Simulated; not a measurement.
# TaP (I4_1md): settings compared

Aim: see how the results for TaP move with the level of theory and the settings. Levels: HSE03, HSEsol. Tasks: band structure.

Program: an electronic-structure code. These are calculated values, not measurements. Logs are shortened: lines on timing, memory, paths and dates and some standing lists are left out, and cuts for length are marked.

## 1. The structure

It takes space group I4_1md (No. 109, tetragonal). Conventional cell: a = 3.325 Å, b = 3.325 Å, c = 11.401 Å, α = 90.00°, β = 90.00°, γ = 90.00°. Around Ta (site symmetry 2mm) lie 6 P at 2.53 to 2.54 Å. Around P (site symmetry 2mm) lie 6 Ta at 2.53 to 2.54 Å.

The cell is a database's computed one.

## 2. Band structure, HSE03

Contents of input.yaml:

```yaml
crystal:
  lattice:
    - [-1.6624996, 1.6624996, 5.70069652]
    - [1.6624996, -1.6624996, 5.70069652]
    - [1.6624996, 1.6624996, -5.70069652]
  atoms:
    - { symbol: Ta, position: [0.74958442, 0.74958442, 0.0] }
    - { symbol: Ta, position: [0.49958442, 0.99958442, 0.5] }
    - { symbol: P, position: [0.16641757, 0.16641757, 0.0] }
    - { symbol: P, position: [0.91641757, 0.41641757, 0.5] }
hamiltonian:
  xc: { exchange: pbe, correlation: pbe, exx: { coeff: 0.25, omega: 0.3 } }
  pseudopotentials: { kind: paw }
kpoints:
  mp_grid: { grid: [6, 6, 6] }
  band_path:
    path:
      - [[0.0, 0.0, 0.0], [-0.5, 0.5, 0.0], [-0.5, 0.5, -0.0425243085], [-0.2712621542, 0.2712621542, -0.2712621542], [0.0, 0.0, 0.0], [0.5, 0.5, -0.5], [0.2712621542, 0.7287378458, -0.7287378458], [0.0, 0.5, -0.5], [-0.25, 0.75, -0.25], [0.0425243085, 0.9574756915, -0.5], [0.5, 0.5, -0.5]]
      - [[-0.5, 0.5, 0.0], [-0.25, 0.75, -0.25]]
    npoints: 4
scf:
  occupations: { method: fermi_dirac, width: 0.05 }
  n_extra_bands: 10
output:
  forces: true
  stress: true
  eigenvalues: true
  fatbands: false
```

Potentials or basis: built-in PAW.

Command:

```console
$ dft run input.yaml --threads 2 --pin off --max-ram 5632MiB --backend cpu --events-out ev --progress --plain --runs-dir out
```

The log of the run:

```text
Warning: output.stress: scf.convergence.dr2_threshold = 1e-7 eV (the SCF's general default) is looser than the 4e-10 eV advised for a printed stress (1e-10 eV for each atom of the cell: 4). What an SCF threshold leaves in a stress goes as its square root, and in the free energy as the threshold itself, and one threshold admits the most on a small cell: of the crystals measured, under no hybrid functional and no lock of the moments, on runs that ended without the residual-converged pass, on stresses that held no estimate of that error, the worst erred by over 100 MPa in a component at 1e-7 eV an atom and by under 5 at 1e-10. Set scf.convergence.dr2_threshold to 4e-10 eV or tighter. The threshold is an SCF's pass mark: one that does not reach it within its budget of iterations ends unconverged, or closes short of it on a stop that the run arms, and scf.convergence.dr2_threshold's page says what that costs each kind of run
Warning: output.stress: scf.exx.energy_threshold = 1e-6 eV is looser than the 4e-8 eV advised for a stress under a hybrid functional (1e-8 eV for each atom of the cell: 4). Every SCF of the exchange loop can meet its threshold on dr2 while the loop round them stops early: no threshold on dr2 bounds what that leaves in the stress. Set scf.exx.energy_threshold to 4e-8 eV or tighter. The threshold is the loop's pass mark: a loop that does not reach it within its budget of cycles ends unconverged, and scf.exx.energy_threshold's page has the law
Warning: RAYON_NUM_THREADS=2 ignored (pool sized by the plan → 2); use --threads N
basis.fft_grid_basis auto: the FFT boxes are laid along the combinations [[1, 0, 1], [0, 1, 1], [0, 0, 1]] of the cell's own vectors, 3.325, 3.325 and 6.167 Å long. The dense box has 24×24×45 points. Along the cell's own vectors, as sized, it would have 45×45×45, 3.52 times as many. Of the 8 symmetry operations that the crystal satisfies within crystal.symmetry.tolerance (time reversal apart; of a slab, those that keep its plane) the dense box along the cell's own vectors carries 8, and the one as laid loses 6 of those. basis.fft_grid_basis: typed keeps the cell's own vectors: state it where this run's energies or levels are differenced outside the engine with another run's, or held beside a run that keeps those vectors.
scf.n_extra_bands = 10 over 18 filled bands (N_el = 36.0): the run solves 28 bands
Engine: dft, x86_64-unknown-linux-gnu
Pseudopotentials: kind: paw
Pseudopotential: Ta, paw, valence charge 13, recommended cutoff 420 eV (normal), Ta.paw
Pseudopotential: P, paw, valence charge 5, recommended cutoff 420 eV (normal), P.paw
Functional definition: unnamed
  parameter a_1 = 0.25
  parameter omega_1 = 0.3/angstrom
  exchange = pbe_x + (-a_1)*pbe_x_sr(omega_1) + a_1*exact_x_sr(omega_1)
  correlation = pbe_c
Crystal: 4 atoms, lattice volume = 63.025 Å³
Basis set: ecut = 420 eV, 1215 PW (Γ), FFT grids on a1+a3, a2+a3, a3, exchange–correlation on 48×48×90 points (8 copies of the dense FFT grid, shifted against one another)
Bands: 28, of which v1, the nominal top of the filled ones, is band 18 counted from 1 (17 counted from 0)
Symmetry: 8 space group operations
Space group: I41md (ITA 109), of the structure as read, at distance tolerance 4.0e-5 Å
k-points: 30 of 216 (time reversal used)
Non-local potential: Ta, projectors of the file, l = 0: 3, l = 1: 2, l = 2: 2, l = 3: 1
Non-local potential: P, projectors of the file, l = 0: 2, l = 1: 2, l = 2: 2
PAW form: soft (Blöchl's): semilocal exchange-correlation on the pseudo side does not see the compensation charge
PAW frozen core: Ta, regenerated for the run's functional, and the local potential with it (the file was generated under x = pbe(κ = 0.804, μ = 0.2195149727645171), c = pbe(β = 0.06672455060314922))
PAW frozen core: P, regenerated for the run's functional, and the local potential with it (the file was generated under x = pbe(κ = 0.804, μ = 0.2195149727645171), c = pbe(β = 0.06672455060314922))
PAW one-centre angular grid: Ta, 590 points (default); XC on 64 Gauss nodes
PAW one-centre angular grid: P, 110 points (default); XC on 64 Gauss nodes
Initial density: superposition of atomic densities (neutral atoms: chi_scale 0, normalization atom), corrected by the library's trained network
Initial wavefunctions: pseudopotential atomic-orbital guess
Functional: x = pbe(κ = 0.804, μ = 0.2195149727645171), c = pbe(β = 0.06672455060314922), warm-up for x = pbe(κ = 0.804, μ = 0.2195149727645171) + 0.25 (exact − pbe) at short range (hse, ω = 0.3 Å⁻¹), c = pbe(β = 0.06672455060314922)
SCF iter   1: F=—  HF=-21379.683239 eV  |F-HF|=—  |Δ(HF+E_count)|=         —  Δρ=1.12e-2  dr2=9.97e-2  ethr=1.77e-3  ⟨swp⟩=7.7  Hψ=3625  notcnv=0
preconditioner: auto → none  [insulator: Δε(μ)=0.146 eV  Ē_g=9.294 eV  σ=0.050 eV  W_gap=0.62  n_scr=12 (ndim 8)  ℏωp=20.9 eV  f_vac=0.000  D(μ)=0.53/eV (n_scr^D=2)]
SCF iter   2: F=—  HF=-21379.659634 eV  |F-HF|=—  |Δ(HF+E_count)|=   2.36e-2  Δρ=4.55e-3  dr2=1.31e-2  ethr=2.77e-4  ⟨swp⟩=3.8  Hψ=1911  notcnv=0  defer=8
iter 3 solved again at ethr=4.38e-7 eV; its pass at ethr=3.65e-5 eV (dr2=1.58e-4 eV) is discarded
SCF iter   3: F=—  HF=-21379.658049 eV  |F-HF|=—  |Δ(HF+E_count)|=   1.58e-3  Δρ=7.86e-4  dr2=1.61e-4  ethr=4.38e-7  ⟨swp⟩=3.0  Hψ=3512  notcnv=0  defer=1
SCF iter   4: F=—  HF=-21379.658076 eV  |F-HF|=—  |Δ(HF+E_count)|=   2.67e-5  Δρ=1.82e-4  dr2=2.67e-5  ethr=4.38e-7  ⟨swp⟩=3.0  Hψ=1839  notcnv=0  defer=1
SCF iter   5: F=—  HF=-21379.658069 eV  |F-HF|=—  |Δ(HF+E_count)|=   6.46e-6  Δρ=4.50e-5  dr2=1.40e-6  ethr=7.41e-8  ⟨swp⟩=3.0  Hψ=1542  notcnv=0
SCF iter   6: F=—  HF=-21379.658069 eV  |F-HF|=—  |Δ(HF+E_count)|=   4.18e-7  Δρ=7.10e-6  dr2=1.03e-8  ethr=3.89e-9  ⟨swp⟩=3.0  Hψ=1821  notcnv=0
SCF iter   7: F=-21379.658069 eV  HF=-21379.658069 eV  |F-HF|=3.78e-10  |Δ(HF+E_count)|=   1.04e-8  Δρ=1.44e-6  dr2=8.84e-10  ethr=2.85e-11  ⟨swp⟩=3.0  Hψ=1757  notcnv=0
SCF 1 converged in 7 iterations: F = -21379.658069 eV  dr2 = 8.84e-10
Initial density: handed on by an earlier stage of this run
Initial wavefunctions: those handed on with the density
Functional: x = pbe(κ = 0.804, μ = 0.2195149727645171) + 0.25 (exact − pbe) at short range (hse, ω = 0.3 Å⁻¹), c = pbe(β = 0.06672455060314922)
Exchange kernel: α = 0.2500, screened, ω = 0.3000 Å⁻¹, Wigner–Seitz truncation, v(0) = 502.6404 eV·Å³, q-mesh 6×6×6, nearest image of the exchange supercell L = 19.95 Å, pair-density grid 24×24×40, without the augmentation charges, whose exchange is taken in its separable form by FFT convolution over the k-point mesh (the finest that the files' search goes to), smooth part of the exact exchange by density-matrix convolution
Frozen-core exchange: fock
iter 1 solved again at ethr=6.98e-5 eV; its pass at ethr=1.00e-1 eV (dr2=2.51e-2 eV) is discarded
SCF iter   1: F=—  HF=-21382.096063 eV  |F-HF|=—  |Δ(HF+E_count)|=         —  Δρ=5.83e-3  dr2=3.23e-2  ethr=6.98e-5  ⟨swp⟩=4.5  Hψ=4017  notcnv=0
preconditioner: auto → none  [insulator: Δε(μ)=0.166 eV  Ē_g=10.340 eV  σ=0.050 eV  W_gap=0.68  n_scr=12 (ndim 8)  ℏωp=20.9 eV  f_vac=0.000  D(μ)=0.46/eV (n_scr^D=2)]
SCF iter   2: F=—  HF=-21382.084181 eV  |F-HF|=—  |Δ(HF+E_count)|=   1.19e-2  Δρ=2.17e-3  dr2=3.81e-3  ethr=6.98e-5  ⟨swp⟩=3.0  Hψ=2246  notcnv=0
SCF iter   3: F=—  HF=-21382.087752 eV  |F-HF|=—  |Δ(HF+E_count)|=   3.57e-3  Δρ=1.21e-3  dr2=7.81e-4  ethr=9.58e-6  ⟨swp⟩=3.2  Hψ=1660  notcnv=0
SCF iter   4: F=—  HF=-21382.087459 eV  |F-HF|=—  |Δ(HF+E_count)|=   2.93e-4  Δρ=4.48e-4  dr2=8.95e-5  ethr=2.09e-6  ⟨swp⟩=3.0  Hψ=1485  notcnv=0
SCF iter   5: F=—  HF=-21382.087448 eV  |F-HF|=—  |Δ(HF+E_count)|=   1.06e-5  Δρ=1.07e-4  dr2=3.76e-5  ethr=1.70e-7  ⟨swp⟩=3.0  Hψ=1643  notcnv=0
SCF iter   6: F=—  HF=-21382.087667 eV  |F-HF|=—  |Δ(HF+E_count)|=   2.19e-4  Δρ=2.21e-4  dr2=5.60e-5  ethr=9.11e-9  ⟨swp⟩=4.7  Hψ=2632  notcnv=0
SCF iter   7: F=-21382.087649 eV  HF=-21382.087649 eV  |F-HF|=1.15e-7  |Δ(HF+E_count)|=   1.80e-5  Δρ=1.71e-5  dr2=7.02e-7  ethr=9.11e-9  ⟨swp⟩=4.0  Hψ=2038  notcnv=0
SCF 2 stopped early in 7 iterations: F = -21382.087649 eV  dr2 = 7.02e-7
  Residual-converged pass: ⟨swp⟩=3.3  Hψ=1916  notcnv=0  max |occ|·‖R‖ = 6.4e-6 eV (tolerance 6.7e-6 eV)  dr2=6.98e-7  dr2_onsite=7.20e-9  max |Δocc| = 5.0e-11
hybrid outer 1: dexx = +5.272e-3 eV, tail = 1.27e-5 eV
Exchange kernel: α = 0.2500, screened, ω = 0.3000 Å⁻¹, Wigner–Seitz truncation, v(0) = 502.6404 eV·Å³, q-mesh 6×6×6, nearest image of the exchange supercell L = 19.95 Å, pair-density grid 24×24×40, without the augmentation charges, whose exchange is taken in its separable form by FFT convolution over the k-point mesh (the finest that the files' search goes to), smooth part of the exact exchange by density-matrix convolution
Frozen-core exchange: fock
SCF iter   1: F=—  HF=-21382.087683 eV  |F-HF|=—  |Δ(HF+E_count)|=         —  Δρ=7.37e-5  dr2=1.80e-6  ethr=1.77e-7  ⟨swp⟩=5.1  Hψ=2335  notcnv=0
preconditioner: auto → none  [insulator: Δε(μ)=0.164 eV  Ē_g=10.304 eV  σ=0.050 eV  W_gap=0.67  n_scr=12 (ndim 8)  ℏωp=20.9 eV  f_vac=0.000  D(μ)=0.46/eV (n_scr^D=2)]
SCF iter   2: F=—  HF=-21382.087683 eV  |F-HF|=—  |Δ(HF+E_count)|=   7.22e-7  Δρ=2.40e-5  dr2=2.04e-7  ethr=4.54e-9  ⟨swp⟩=3.0  Hψ=1619  notcnv=0
SCF iter   3: F=—  HF=-21382.087683 eV  |F-HF|=—  |Δ(HF+E_count)|=   4.32e-7  Δρ=3.20e-6  dr2=5.37e-9  ethr=3.51e-10  ⟨swp⟩=3.7  Hψ=1718  notcnv=0  defer=8
SCF iter   4: F=—  HF=-21382.087683 eV  |F-HF|=—  |Δ(HF+E_count)|=   1.61e-8  Δρ=9.38e-7  dr2=9.05e-10  ethr=9.50e-12  ⟨swp⟩=4.2  Hψ=1938  notcnv=0  defer=8
SCF iter   5: F=-21382.087683 eV  HF=-21382.087683 eV  |F-HF|=1.09e-11  |Δ(HF+E_count)|=   1.10e-9  Δρ=2.06e-7  dr2=4.54e-11  ethr=1.91e-12  ⟨swp⟩=3.7  Hψ=1619  notcnv=0  defer=9
SCF 3 converged in 5 iterations: F = -21382.087683 eV  dr2 = 4.54e-11
  Residual-converged pass: ⟨swp⟩=3.0  Hψ=1877  notcnv=0  max |occ|·‖R‖ = 2.2e-7 eV (tolerance 2.7e-7 eV)  dr2=4.42e-11  dr2_onsite=2.99e-12  max |Δocc| = 2.4e-13
hybrid outer 2: dexx = +3.116e-7 eV, tail = 8.21e-9 eV, Δε = 1.07e-3 eV (about 2.62e-5 eV left of the loop's levels), ΔF = 1.05e-4 eV/Å (tail 3.53e-5)
NSCF: frozen V_eff on 46 k-points
hybrid SCF converged: 2 outer / 12 inner (+7 warm-up), last move |dexx| = 3.12e-7 eV, tail = 8.21e-9 eV
Stability not checked: this state was not tested for a lower state beside it, because the functional holds exact exchange (a hybrid, or Hartree-Fock), whose exchange loop this test does not read (fock_operator; see scf.lower_state_search)
Free energy (F): -21382.087683 eV
Frozen-core exchange: fock
Harris-Foulkes:  -21382.087683 eV  (|F-HF|=1.09e-11)
Internal energy: -21382.083608 eV  (E = F + TS)
E sigma→0 (E₀):  -21382.085645 eV
Entropy (-TS):   -0.004075 eV (-1.019 meV/atom)
Fermi energy:    16.065661 eV
--- Per-component energies (eV) ---
  E_band       = -265.626659
  E_kinetic    = 875.926777
  E_local      = -1395.158096  (includes V_loc(G=0)·N_el)
  E_nonlocal   = 99.733574
  E_hartree    = 492.648702
  E_xc         = -459.003446
  E_vxc        = -432.729788  (∫ρ·V_xc dr)
  E_exx        = -82.876790  (= α·E_x^exact, valence–valence)
  E_paw        = -17955.324998  (= ΣΔE_a)
  E_vpaw       = -232.942968  (= ΣTr[D̂ρ^β])
  E_aug_tail   = 0.000315  (compensation charges beyond the density's cutoff)
  E_ewald      = -2951.171955
  E_core_change = -6.857692  (= ΣΔE_core)
  E_smearing   = -0.004075  (= −TS)
  E_closure    = -0.000000  (closes the sum)
  Σ components = -21382.087683   (vs F -21382.087683, Δ=-3.64e-12)
--- Forces (eV/Å), atoms counted from 1 ---
  atom   1  Ta    -0.00000000     0.00000000    -0.01168163
  atom   2  Ta     0.00000000    -0.00000000    -0.01168163
  atom   3  P     -0.00000000     0.00000000     0.01166482
  atom   4  P      0.00000000     0.00000000     0.01166482
  max |Σ_I F_I| component: 3.36e-5 eV/Å
--- Stress (GPa, compression-positive) ---
       -1.865301       0.000000      -0.000000
        0.000000      -1.865301      -0.000000
       -0.000000       0.000000      -1.428909
  P = ⅓ Tr σ = -1.7198 GPa (-17.198 kbar)
--- Band table (eV; the first three rows and the last of 30) ---
  k-point 0: bands = ["-55.6704", "-55.6500", "-21.0362", "-20.8224", "-20.8224", "-20.6755", "-20.6755", "-20.6251", "0.7537", "3.8350", "8.0956", "12.1993", "13.1158", "13.1158", "13.2076", "13.7691", "14.0967", "14.0967", "17.3184", "18.3501", "18.9043", "19.4887", "19.7435", "19.7435", "20.8284", "20.8284", "21.6712", "22.5986"]
  k-point 1: bands = ["-55.6644", "-55.6466", "-21.0022", "-20.8941", "-20.8766", "-20.7458", "-20.7301", "-20.6230", "1.6256", "4.1307", "8.6602", "10.9295", "11.7858", "12.1497", "12.3445", "13.7776", "14.8380", "15.0001", "16.5008", "16.5856", "18.6265", "19.7810", "20.5157", "20.9030", "21.0342", "22.2389", "23.9614", "24.2055"]
  k-point 2: bands = ["-55.6512", "-55.6407", "-21.0312", "-21.0239", "-20.8963", "-20.8638", "-20.8037", "-20.6540", "3.3923", "4.3316", "9.1360", "9.5070", "10.8074", "11.2755", "11.5122", "12.7341", "14.7307", "15.0564", "17.2814", "18.5913", "18.6574", "20.4768", "21.1688", "21.3782", "21.8494", "23.0150", "23.0681", "23.7517"]
  k-point 29: bands = ["-55.6602", "-55.6602", "-20.8342", "-20.8342", "-20.8321", "-20.8321", "-20.6655", "-20.6655", "1.9694", "1.9694", "10.7936", "10.7936", "12.6126", "12.6126", "12.6351", "12.6351", "14.8432", "14.8432", "17.7929", "17.7929", "19.2265", "19.2265", "20.1301", "20.1301", "21.2180", "21.2180", "23.0939", "23.0939"]
```

It took 15 min on 2 threads of Intel Xeon Platinum 8175M at 2.50GHz (Skylake/Cascade Lake), shared host; peak memory 2.5 GiB.

What came out:

| Property | Result |
| --- | --- |
| Free energy | -21382.0877 eV |
| Pressure | -1.7 GPa |
| Largest force | 0.012 eV/Å |
| Band gap along the path | none (metal or under the smearing width) |

Forces in eV/Å, atoms in the order of the input:
```
Ta   0.000  0.000 -0.012
Ta   0.000  0.000 -0.012
P    0.000  0.000  0.012
P    0.000  0.000  0.012
```

Stress tensor (GPa, compression positive):
```
-1.87  0.00  0.00
 0.00 -1.87  0.00
 0.00  0.00 -1.43
```

Levels at the corners of the path, in eV from the Fermi level:
| point | band 15 | band 16 | band 17 | band 18 | band 19 | band 20 | band 21 | band 22 |
| --- | --- | --- | --- | --- | --- | --- | --- | --- |
| Γ | -2.86 | -2.30 | -1.97 | -1.97 | 1.25 | 2.28 | 2.84 | 3.42 |
| X | -3.83 | -3.83 | -1.35 | -1.35 | 3.88 | 3.88 | 4.11 | 4.11 |
| Y | -3.80 | -3.80 | -1.37 | -1.37 | 3.60 | 3.60 | 3.98 | 3.98 |
| S | -2.99 | -2.95 | -2.21 | -0.09 | -0.01 | 2.22 | 2.80 | 3.38 |
| Γ | -2.86 | -2.30 | -1.97 | -1.97 | 1.25 | 2.28 | 2.84 | 3.42 |
| Z | -3.43 | -3.43 | -1.22 | -1.22 | 1.73 | 1.73 | 3.16 | 3.16 |
| S1 | -2.99 | -2.95 | -2.21 | -0.09 | -0.01 | 2.22 | 2.80 | 3.38 |
| N | -2.97 | -2.85 | -2.03 | -0.41 | 0.21 | 1.73 | 2.86 | 3.42 |
| P | -3.85 | -3.85 | -1.35 | -1.35 | 3.88 | 3.88 | 4.13 | 4.13 |
| Y1 | -3.80 | -3.80 | -1.37 | -1.37 | 3.60 | 3.60 | 3.98 | 3.98 |
| Z | -3.43 | -3.43 | -1.22 | -1.22 | 1.73 | 1.73 | 3.16 | 3.16 |
| X | -3.83 | -3.83 | -1.35 | -1.35 | 3.88 | 3.88 | 4.11 | 4.11 |
| P | -3.85 | -3.85 | -1.35 | -1.35 | 3.88 | 3.88 | 4.13 | 4.13 |

Caveat: the k mesh is coarse (spacing up to 0.45 Å⁻¹), so the values aren't converged, least of all with exact exchange; spin-orbit coupling is left out, which moves the levels of the heavy elements; the PAW data sets come from PBE, with cores solved anew for the run's functional, which leaves a small shift of forces and pressure; the thresholds are loose for stress.

## 3. Band structure, HSEsol

input.yaml: that of step 2 with these lines changed.

```diff
@@ -11,3 +11,6 @@
 hamiltonian:
-  xc: { exchange: pbe, correlation: pbe, exx: { coeff: 0.25, omega: 0.3 } }
+  xc:
+    exchange: hjs_pbesol
+    correlation: pbesol
+    exx: { coeff: 0.25, omega: 0.207 }
   pseudopotentials: { kind: paw }
```

Potentials or basis: built-in PAW.

Command:

```console
$ dft run input.yaml --threads 2 --pin off --max-ram 5632MiB --backend cpu --events-out ev --progress --plain --runs-dir out
```

Wall time 15 min (2 threads of Intel Xeon Platinum 8175M at 2.50GHz (Skylake/Cascade Lake), shared host); peak memory 2.5 GiB.

Results (log left out):

| Property | Result |
| --- | --- |
| Free energy | -21173.8630 eV |
| Pressure | -6.0 GPa |
| Largest force | 0.014 eV/Å |
| Band gap along the path | none (metal or under the smearing width) |

Forces in eV/Å, atoms in the order of the input:
```
Ta   0.000  0.000 -0.014
Ta   0.000  0.000 -0.014
P    0.000  0.000  0.014
P    0.000  0.000  0.014
```

Stress tensor (GPa, compression positive):
```
-6.21  0.00  0.00
 0.00 -6.21  0.00
 0.00  0.00 -5.50
```

Levels at the corners of the path, in eV from the Fermi level:
| point | band 15 | band 16 | band 17 | band 18 | band 19 | band 20 | band 21 | band 22 |
| --- | --- | --- | --- | --- | --- | --- | --- | --- |
| Γ | -3.00 | -2.44 | -2.06 | -2.06 | 1.31 | 2.35 | 2.91 | 3.51 |
| X | -3.96 | -3.96 | -1.48 | -1.48 | 3.98 | 3.98 | 4.21 | 4.21 |
| Y | -3.93 | -3.93 | -1.50 | -1.50 | 3.69 | 3.69 | 4.07 | 4.07 |
| S | -3.12 | -3.06 | -2.34 | -0.09 | -0.03 | 2.30 | 2.88 | 3.46 |
| Γ | -3.00 | -2.44 | -2.06 | -2.06 | 1.31 | 2.35 | 2.91 | 3.51 |
| Z | -3.58 | -3.58 | -1.28 | -1.28 | 1.79 | 1.79 | 3.25 | 3.25 |
| S1 | -3.12 | -3.06 | -2.34 | -0.09 | -0.03 | 2.30 | 2.88 | 3.46 |
| N | -3.09 | -2.97 | -2.15 | -0.45 | 0.22 | 1.79 | 2.94 | 3.51 |
| P | -3.98 | -3.98 | -1.48 | -1.48 | 3.98 | 3.98 | 4.23 | 4.23 |
| Y1 | -3.93 | -3.93 | -1.50 | -1.50 | 3.69 | 3.69 | 4.07 | 4.07 |
| Z | -3.58 | -3.58 | -1.28 | -1.28 | 1.79 | 1.79 | 3.25 | 3.25 |
| X | -3.96 | -3.96 | -1.48 | -1.48 | 3.98 | 3.98 | 4.21 | 4.21 |
| P | -3.98 | -3.98 | -1.48 | -1.48 | 3.98 | 3.98 | 4.23 | 4.23 |

Caveat: the k mesh is coarse (spacing up to 0.45 Å⁻¹), so the values aren't converged, least of all with exact exchange; spin-orbit coupling is left out, which moves the levels of the heavy elements; the PAW data sets come from PBE, with cores solved anew for the run's functional, which leaves a small shift of forces and pressure; the thresholds are loose for stress.
